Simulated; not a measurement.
The system is LaBi.

```
Bi La
1.0
     0.00000    3.28250    3.28250
     3.28250    0.00000    3.28250
     3.28250    3.28250    0.00000
Bi La
1 1
Direct
  0.50000 0.50000 0.50000
  0.00000 0.00000 0.00000
```

Base run:

```yaml
Program: an electronic-structure code
Functional: LDA
Potentials_or_basis: built-in PAW
Cutoff: 420 eV
Density_cutoff: 1680 eV
k_mesh: 5 × 5 × 5
Occupations: fermi-dirac, width 0.05 eV
Spin: spin-orbit coupling, no magnetisation
```

Its results: band gap on the k mesh none (metal or under the smearing width); pressure -1.8 GPa.

After a change of settings the same cell gave: band gap on the k mesh none (metal or under the smearing width); pressure 2.0 GPa. Which change was it?
A. k mesh from 5 × 5 × 5 to 7 × 7 × 7; spin from spin-orbit coupling, no magnetisation to no spin polarisation; potential files from those of the base run to others of the same set
B. functional from LDA to r2SCAN; cutoff from 420 eV to 500 eV; density cutoff from 1680 eV to 2000 eV
C. functional from LDA to PBEsol; k mesh from 5 × 5 × 5 to 7 × 7 × 7
D. functional from LDA to PBEsol

B.

Caveats: the PAW data sets come from PBE, with cores solved anew for the run's functional, which leaves a small shift of forces and pressure; the magnetic or orbital state may not be the lowest (some runs).

Not every run made on this cell is shown here.

Timing: 8 timed runs behind this (inputs of 2 atoms) needed 4.2 s to 2.2 min of wall time each (median 60 s), on 2 threads of Arm Neoverse V1 or Arm Neoverse V2. Among them: LDA band structure, 4.2 s; r2SCAN band structure with spin-orbit coupling, 86 s. This isn't a like-for-like benchmark. The hosts were shared, and the program was a development build.
